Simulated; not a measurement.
## Two states of NiSO₄

```yaml
crystal:
  lattice:
    - [2.59703, 3.95071, 0.00000]
    - [2.59703, -3.95071, 0.00000]
    - [0.00000, 0.00000, -6.38602]
  atoms:
    - { symbol: O, position: [0.25000, 0.75000, 0.95000] }
    - { symbol: O, position: [0.75000, 0.25000, 0.45000] }
    - { symbol: O, position: [0.75000, 0.25000, 0.05000] }
    - { symbol: O, position: [0.25000, 0.75000, 0.55000] }
    - { symbol: S, position: [0.36000, 0.64000, 0.75000] }
    - { symbol: S, position: [0.64000, 0.36000, 0.25000] }
    - { symbol: Ni, position: [0.00000, 0.00000, 0.00000] }
    - { symbol: Ni, position: [0.00000, 0.00000, 0.50000] }
    - { symbol: O, position: [0.73000, 0.77000, 0.75000] }
    - { symbol: O, position: [0.27000, 0.23000, 0.25000] }
    - { symbol: O, position: [0.77000, 0.73000, 0.25000] }
    - { symbol: O, position: [0.23000, 0.27000, 0.75000] }
```

Method: PBE; PAW, plane waves to 420 eV, 4×4×3 Γ-centred mesh, fermi-dirac occupations (width 0.0104 eV), atoms fixed.

State A: Ni7 up, Ni8 up (collinear spin). State B: Ni7 down, Ni8 up (collinear spin).

Q: Which state is lower, and how do they differ?

A: State B is lower by 8.8 meV an atom at zero smearing.

```
state  free energy (meV/atom)  largest moment in a small sphere (μB)  net moment (μB/cell)  gap on mesh (eV)  pressure (GPa)  largest force (eV/Å)
    A                     8.8                                   1.59                  4.00              0.75            -9.5                  3.40
    B                     0.0                                   1.54                  0.00              1.31            -9.5                  3.34
```

Origin: a database entry at a rescaled volume. Caveats: forces this large suggest misplaced atoms in the database entry; atoms or cell far from equilibrium; gaps of Fe, Co and Ni magnets come out low on these datasets; an odd or shifted mesh can miss the band edges, so this level's true gap may be smaller.

Timing: of two timed runs behind this (inputs of 12 atoms), the shorter took 51 s of wall time and the longer 84 s, on 2 threads (processor not recorded). The program was a development build.
